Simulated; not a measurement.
## What is wrong with this input? (Mn$_{3}$Al)

The input below was meant for crystalline Mn$_{3}$Al, with PBE, plane waves and PAW.

```yaml
crystal:
  lattice:
    - [0.0, 2.858028, 2.858028]
    - [2.858028, 0.0, 2.858028]
    - [2.858028, 2.858028, 0.0]
  atoms:
    - { symbol: Mn, position: [0.75, 0.75, 0.75], spin: 1.12 }
    - { symbol: Mn, position: [0.25, 0.25, 0.25], spin: 1.12 }
    - { symbol: Mn, position: [0.0, 0.0, 0.0], spin: 0.95 }
    - { symbol: Al, position: [0.5, 0.5, 0.5] }
basis:
  ecutwfc: 420
kpoints:
  mp_grid: { grid: [12, 12, 12] }
hamiltonian:
  xc: pbe
scf:
  occupations: { method: gaussian, width: 0.1 }
  max_iter: 2
  convergence: { accept_max_iter: true }
  initial_density: { chi_scale: 0, normalization: atom }
output:
  forces: true
  stress: true
  eigenvalues: true
  populations: true
magnetization:
  spin_polarized: true
```

Command:

```bash
dft run input.yaml --threads 1 --pin off --max-ram 2560MiB --backend cpu --events-out ev --progress --plain --runs-dir out
```

The program printed (HF is the Harris–Foulkes energy, dr2 the density residual in eV):

```text
Warning: output.stress: scf.convergence.accept_max_iter lets an SCF close with its threshold on dr2 unmet. What such a close leaves in the stress no threshold then bounds, and a free energy that looks settled does not show it. To mend it, remove scf.convergence.accept_max_iter
Pseudopotential: Mn, paw, valence charge 15, recommended cutoff 420 eV (normal)
Pseudopotential: Al, paw, valence charge 3, recommended cutoff 420 eV (normal)
Crystal: 4 atoms, lattice volume = 46.691 Å³
Basis set: ecut = 420 eV, 941 PW (Γ), exchange–correlation on 60×60×60 points (8 copies of the dense FFT grid, shifted against one another)
Bands: 31, of which v1, the nominal top of the filled ones, is band 24 counted from 1 (23 counted from 0)
Symmetry: 48 space group operations
Space group: Fm-3m (ITA 225), of the structure as read, at distance tolerance 3.6e-5 Å
k-points: 72 of 1728
Initial density: superposition of atomic densities
Starting moments: Σ|m| = 3.19 μB on 3 of 4 sites
SCF iter   1: HF=-12234.730229 eV  Δρ=1.08e-1 (↑1.08e-1 ↓3.61e-2) dr2=5.05e0  dr2_m=1.13e0  M=1.250 μB ∫|m|=1.363 μB
spin=Collinear: Kerker preconditioning applied to the charge; magnetization (m = ρ↑ − ρ↓) channel mixes plain (no charge-response kernel on spin).
SCF iter   2: F=-12233.699613 eV  HF=-12234.360057 eV  Δρ=3.02e-2 (↑2.48e-2 ↓3.02e-2) dr2=8.90e-1  dr2_m=1.11e-1  M=1.892 μB ∫|m|=2.003 μB
stopped at the declared iteration budget: scf.max_iter = 2 spent with dr2 = 8.9e-1 eV against the standard gate 1.0e-7 eV (scf.convergence.accept_max_iter; the run is reported unconverged — every observable carries the unconverged density's error)
SCF 1 stopped at its iteration budget after 2 iterations (unconverged): F = -12233.699613 eV  dr2 = 8.90e-1
SCF stopped at the declared iteration budget after 2 iterations (unconverged)
Magnetization: 1.8919 μB (24.9459 up, 23.0541 down)
Absolute magnetization: 2.0027 μB (∫|ρ↑−ρ↓|, with the PAW one-centre terms)
Per-site moments (μB) at R_I (Å): [(0.6687, 1.0209), (0.6687, 1.0209), (0.5658, 1.0209), (-0.0202, 1.0209)]
Free energy (F): -12233.699613 eV
E sigma→0 (E₀):  -12233.685458 eV
Entropy (-TS):   -0.028310 eV (-7.078 meV/atom)
Fermi energy:    16.614242 eV
--- Forces (eV/Å), atoms counted from 1 ---
  atom   1  Mn     0.00000000    -0.00000000    -0.00000000
  atom   2  Mn     0.00000000    -0.00000000    -0.00000000
  atom   3  Mn     0.00000000    -0.00000000     0.00000000
  atom   4  Al    -0.00000000     0.00000000    -0.00000000
--- Stress (GPa, compression-positive) ---
       -3.421106      -0.000000       0.000000
       -0.000000      -3.421106      -0.000000
        0.000000      -0.000000      -3.421106
  P = ⅓ Tr σ = -3.4211 GPa (-34.211 kbar)
```

Task: Which fault does the input hold?
A. An unconverged density accepted at the iteration limit
B. A cutoff far under the potentials' need
C. A charge on a gapped cell under fixed occupations
D. An atom listed twice
E. Fixed occupations on a metal

Result: A. The numbers come from a density that isn't self-consistent. The cure is a higher limit and no acceptance.

Mended input, as a difference (which also takes the starting density and starting moments of the reference run):

```diff
 crystal:
   atoms:
-    - { symbol: Mn, position: [0.75, 0.75, 0.75], spin: 1.12 }
-    - { symbol: Mn, position: [0.25, 0.25, 0.25], spin: 1.12 }
-    - { symbol: Mn, position: [0.0, 0.0, 0.0], spin: 0.95 }
+    - { symbol: Mn, position: [0.75, 0.75, 0.75], spin: 1.22 }
+    - { symbol: Mn, position: [0.25, 0.25, 0.25], spin: 1.22 }
+    - { symbol: Mn, position: [0.0, 0.0, 0.0], spin: 1.05 }
 scf:
-  max_iter: 2
-  convergence: { accept_max_iter: true }
-  initial_density: { chi_scale: 0, normalization: atom }
```

Result of the mended run: a pressure of -0.51 GPa, no gap, site moments (μB) Mn +1.02 (×2), Mn +0.87.

The mended run took 9.5 s on 1 thread of AMD EPYC 9R45 96-Core Processor (Zen 5), on a shared host, peak memory 0.54 GiB.